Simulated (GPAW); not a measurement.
Runs of GPAW 26.7.0 on HgS. It takes space group F-43m (No. 216, cubic). The conventional cell has a = 5.852 Å, b = 5.852 Å, c = 5.852 Å, α = 90.00°, β = 90.00°, γ = 90.00°. Hg (site symmetry -43m) has 4 S at 2.53 Å as nearest neighbours. Around S (site symmetry -43m) lie 4 Hg at 2.53 Å. Measurements of this composition are mostly on another form, of space group No. 152.

| task | level | potentials or basis | spin | band path | band points | data set | spin axis theta (degrees) | spin axis phi (degrees) | pressure (GPa) | V0 of scaled cells (Å³/atom) | B0 (GPa) |
| --- | --- | --- | --- | --- | --- | --- | --- | --- | --- | --- | --- |
| band structure | LDA | PAW data sets generated in the run's folder for this functional, pw | off | GXWKGLUWLK,UX | 60 | - | - | - | (b) | - | - |
| equation of state | C09-vdW | GPAW PAW data sets (gpaw-data 1.2.1), pw | off | - | - | - | - | - | - | 26.14 | 58 |
| equation of state | LDA | JTH PAW 2.0, LDA, pw | off | - | - | Hg jth, S jth | - | - | - | (a) | 67 |
| equation of state | PBEsol+D3 | PAW data sets generated in the run's folder for this functional, pw | off | - | - | - | - | - | - | 24.75 | 67 |
| band structure | BP86 | PAW data sets generated in the run's folder for this functional, pw | SOC, no magnetisation | GXWKGLUWLK,UX | 100 | - | 0 | 0 | 5.1 | - | - |

Alike in all rows: cell as given; k mesh 6 × 6 × 6; cutoff (eV) 600; smearing fermi-dirac 0.05 eV.

**Question.** Estimate the missing entries.

**Answer.** (a) 24.64; (b) -0.8.

Caveats: the PAW data sets were made with another functional, which shifts forces and pressure a little (some runs); the program truncates these outside data sets (some runs); spin-orbit coupling was added after a scalar SCF, so levels and gaps hold it while energy, forces, pressure and moments don't (some runs).

Runs at the PBE level aren't shown here.

Wall-clock times with 2 atoms in the input: LDA band structure, 34 s; BP86 band structure, 49 s; C09-vdW equation of state, 62 s; LDA equation of state, 67 s. They ran on one thread of Arm Neoverse V2. Each time covers all that its run computed. The hosts were shared, so the times are rough.
